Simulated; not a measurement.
**TiSe: stiffness from a series of strains**

```
CELL_PARAMETERS angstrom
3.55900 0.00000 0.00000
-1.77950 3.08218 0.00000
0.00000 0.00000 6.22000
ATOMIC_POSITIONS crystal
Ti 0.00000 0.00000 0.00000
Ti 0.00000 0.00000 0.50000
Se 0.33333 0.66667 0.25000
Se 0.66667 0.33333 0.75000
```

Atoms are numbered in the order listed.

Conventional cell: a = 3.559 Å, b = 3.559 Å, c = 6.220 Å, α = 90.00°, β = 90.00°, γ = 120.00°. Ti (atom 1) has 6 Se at 2.58 Å as nearest neighbours. Se (atom 3) has 6 Ti at 2.58 Å as nearest neighbours.

The geometry is COD entry 9008919, unchecked; take it as a test cell.

Theory: DFT, PBEsol, all-electron LAPW, scalar-relativistic.

The runs use a Γ-centred 11×11×6 k mesh, Fermi–Dirac smearing of 0.05 eV, basis error target 0.5 meV/atom, no spin polarisation.

The strain is applied along the Cartesian axes of the cell as listed (γ is the engineering shear, twice εxy = εyz = εzx). Fractional coordinates are held (clamped ions).

σ is the change of stress from the unstrained cell, whose pressure is -0.68 GPa (positive in compression); in σ tension is positive, so slopes are stress–strain coefficients at that pressure. In a metal the k mesh adds noise.

Only quantities that a quadratic follows smoothly over the whole series are listed; rougher ones are left out.

```tsv
γ	σxy (GPa)	σyz (GPa)
-0.0200	-1.29	-2.72
0.0000	0.00	0.00
0.0100	0.58	1.29
0.0200	1.12	2.54
```

**Question.** Fit the series and read off the stiffness at zero strain.

**Answer.** Least-squares fits y = p0 + p1 x + p2 x² to the rows give σxy (GPa): p1 = 60.2, p2 = -210; σyz (GPa): p1 = 131, p2 = -220.

**Question.** One run, at γ = -0.0100, is withheld. Predict its row.

**Answer.** The fits give -0.62, -1.34; the run gave -0.62, -1.34.

Run times: 5 timed runs behind this (inputs of 4 atoms) needed 1.7 to 7.7 min of wall time each (median 6.5 min), on one thread of Arm Neoverse V1. Launch command: `dft run input.yaml --threads 1 --pin off --max-ram 4096MiB --backend cpu --events-out ev --progress --plain --runs-dir out`. The hosts were shared with other jobs. The program was a development build.
